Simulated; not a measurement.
CH2O on a (100) slab of GaN (P6_3mc (No. 186)), 6 planes, outer planes GaN (top) and GaN (bottom), 1 a cell of 33.3 Å², relaxed and still whole (its atoms last):

```yaml
crystal:
  lattice:
    - [6.39313, 0.00000, 0.00000]
    - [0.00000, 5.20857, 0.00000]
    - [0.00000, 0.00000, 26.10898]
  atoms:
    - { symbol: Ga, position: [0.50000, 0.00081, 0.30641] }
    - { symbol: Ga, position: [0.00000, 0.00081, 0.30641] }
    - { symbol: N, position: [0.50000, 0.62419, 0.30641] }
    - { symbol: N, position: [0.00000, 0.62419, 0.30641] }
    - { symbol: Ga, position: [0.75000, 0.50081, 0.34175] }
    - { symbol: Ga, position: [0.25000, 0.50081, 0.34175] }
    - { symbol: N, position: [0.75000, 0.12419, 0.34175] }
    - { symbol: N, position: [0.25000, 0.12419, 0.34175] }
    - { symbol: Ga, position: [0.75000, 0.00081, 0.41244] }
    - { symbol: Ga, position: [0.25000, 0.00081, 0.41244] }
    - { symbol: N, position: [0.75000, 0.62419, 0.41244] }
    - { symbol: N, position: [0.25000, 0.62419, 0.41244] }
    - { symbol: Ga, position: [0.99942, 0.49914, 0.44578] }
    - { symbol: Ga, position: [0.50075, 0.49920, 0.44598] }
    - { symbol: N, position: [0.00019, 0.12347, 0.44669] }
    - { symbol: N, position: [0.49956, 0.12322, 0.44703] }
    - { symbol: Ga, position: [0.99886, 0.00318, 0.52075] }
    - { symbol: Ga, position: [0.50014, 0.00396, 0.52157] }
    - { symbol: N, position: [0.99981, 0.62761, 0.51867] }
    - { symbol: N, position: [0.50102, 0.62804, 0.51944] }
    - { symbol: Ga, position: [0.25002, 0.46943, 0.54199] }
    - { symbol: Ga, position: [0.75069, 0.47546, 0.54645] }
    - { symbol: N, position: [0.24835, 0.12244, 0.55387] }
    - { symbol: N, position: [0.75013, 0.12103, 0.55256] }
    - { symbol: C, position: [0.85103, 0.35241, 0.65177] }
    - { symbol: O, position: [0.80150, 0.55246, 0.62994] }
    - { symbol: H, position: [0.84604, 0.16801, 0.63013] }
    - { symbol: H, position: [0.89722, 0.36155, 0.69268] }
```

Level of theory: DFT PBE+D3(BJ), scalar-relativistic, plane waves, PAW. Settings: cutoff 420 eV, Γ-centred mesh 3×3×1 on the computed 28-atom cell, Gaussian smearing of 0.05 eV; no spin polarisation. A dipole correction removes the field between periodic images along c.

It binds with 0.73 eV a molecule against the clean slab and the free molecule (no zero-point or thermal terms); its shortest contact is H–N 2.13 Å. Take first-order desorption with no barrier to adsorption, no reaction on the face and an assumed prefactor of 10^13 s⁻¹.

Problem. How long does a molecule stay at 300 K?

Solution. τ = ν⁻¹·exp(E/k_BT) with k_BT = 0.0259 eV: E/k_BT = 28.2, so τ ≈ 2×10^-1 s. It leaves within a purge of seconds.

Problem. Where does its peak lie in a desorption experiment heated at 2 K/s?

Solution. The peak obeys E/(k_B·T_p²) = (ν/β)·exp(−E/k_BT_p). Solving gives T_p ≈ 270 K (E/k_BT_p = 31.4). An error of 0.1 eV in E moves it by about 37 K, and larger molecules have larger prefactors, which lowers it.

The clean reference is an ideal cut relaxed in this small cell. Real faces with dangling bonds reconstruct or are passivated, and a lower clean face would weaken the binding, shorten τ and lower T_p.

The molecule may also break up before it leaves, which wasn't tried.

Wall time of the runs, where recorded: PBE+D3(BJ) cell relaxation (4 atoms), 4.7 s on 8 threads; PBE+D3(BJ) single point (3 runs, 4 to 28 atoms), 1.4 to 13 s each on 4 threads; PBE+D3(BJ) relaxation (5 runs, 4 to 28 atoms), 18 s to 12 min each on 4 threads. They ran on various Arm Neoverse and Intel Xeon processors. Launch command of the longest: `dft run input.yaml --threads 4 --pin off --max-ram 10240MiB --backend cpu --events-out ev --progress --plain --runs-dir out`. This isn't a like-for-like benchmark. The hosts were shared, so the times are rough. The program was a development build.
